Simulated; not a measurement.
## ZrS: a faulty run and its cure

Someone meant to compute ZrS with r2SCAN, plane waves and PAW and wrote this input.

```yaml
crystal:
  lattice:
    - [0.0, 2.625, 2.625]
    - [2.625, 0.0, 2.625]
    - [2.625, 2.625, 0.0]
  atoms:
    - { symbol: Zr, position: [0.0, 0.0, 0.0] }
    - { symbol: S, position: [0.5, 0.5, 0.5] }
basis:
  ecutwfc: 500
kpoints:
  mp_grid: { grid: [1, 1, 1] }
hamiltonian:
  xc: r2scan
scf:
  occupations: { method: gaussian, width: 0.1 }
output:
  forces: true
  stress: true
  eigenvalues: true
```

Command:

```bash
dft run input.yaml --threads 1 --pin off --max-ram 2560MiB --backend cpu --events-out ev --progress --plain --runs-dir out
```

Output, shortened (HF is the Harris–Foulkes energy, dr2 the density residual in eV):

```text
Basis set: ecut = 500 eV, 941 PW (Γ), exchange–correlation on 120×120×120 points (64 copies of the dense FFT grid, shifted against one another)
Bands: 13, of which v1, the nominal top of the filled ones, is band 9 counted from 1 (8 counted from 0)
Symmetry: 48 space group operations
Space group: Fm-3m (ITA 225), of the structure as read, at distance tolerance 3.3e-5 Å
k-points: 1
PAW frozen core: Zr, regenerated for the run's functional (the file was generated under x = pbe(κ = 0.804, μ = 0.2195), c = pbe(β = 0.0667))
PAW frozen core: S, regenerated for the run's functional (the file was generated under x = pbe(κ = 0.804, μ = 0.2195), c = pbe(β = 0.0667))
Initial density: superposition of atomic densities, corrected by the library's trained network
SCF iter   1: HF=-5091.755400 eV  Δρ=8.47e-2  dr2=4.39e0  dr2_τ=3.81e-1
SCF iter   2: HF=-5090.644841 eV  Δρ=2.67e-2  dr2=1.51e-1  dr2_τ=6.90e-2
SCF iter   3: HF=-5090.687638 eV  Δρ=1.36e-2  dr2=4.69e-2  dr2_τ=2.57e-3
SCF iter   4: HF=-5090.708967 eV  Δρ=9.24e-3  dr2=4.74e-2  dr2_τ=1.68e-3
   ...
SCF iter   9: HF=-5090.696639 eV  Δρ=2.76e-4  dr2=5.26e-5  dr2_τ=4.62e-6
SCF iter  10: HF=-5090.696634 eV  Δρ=5.15e-5  dr2=1.83e-6  dr2_τ=4.42e-8
SCF iter  11: F=-5090.696634 eV  HF=-5090.696634 eV  Δρ=8.08e-6  dr2=4.52e-8  dr2_τ=1.22e-8
SCF 1 converged in 11 iterations: F = -5090.696634 eV  dr2 = 4.52e-8
SCF converged after 11 iterations
Free energy (F): -5090.696634 eV
E sigma→0 (E₀):  -5090.615832 eV
Entropy (-TS):   -0.161603 eV (-80.802 meV/atom)
Fermi energy:    12.923227 eV
--- Forces (eV/Å), atoms counted from 1 ---
  atom   1  Zr    -0.00000000     0.00000000     0.00000000
  atom   2  S     -0.00000000    -0.00000000     0.00000000
--- Stress (GPa, compression-positive) ---
       62.597603       0.000000      -0.000000
        0.000000      62.597603      -0.000000
        0.000000       0.000000      62.597603
  P = ⅓ Tr σ = 62.5976 GPa (625.976 kbar)
```

Task: Which fault does the input hold?
A. A Hubbard U on a shell that the atom lacks
B. One k-point for a metal
C. Cartesian positions typed as fractional ones
D. Fixed occupations on a metal
E. A cutoff meant in rydberg typed as eV

Result: B. One point can't sample a Fermi surface. The cure is a converged mesh.

Mended input, as a difference:

```diff
 kpoints:
-  mp_grid: { grid: [1, 1, 1] }
+  mp_grid: { grid: [14, 14, 14] }
```

Result of the mended run: a pressure of -1.98 GPa, no gap. The faulty run's energy lay 6.68 eV per atom higher.

The mended run took 5.2 s on 1 thread of Intel(R) Xeon(R) Platinum 8559C (Emerald Rapids), with other jobs on the host, peak memory 0.53 GiB.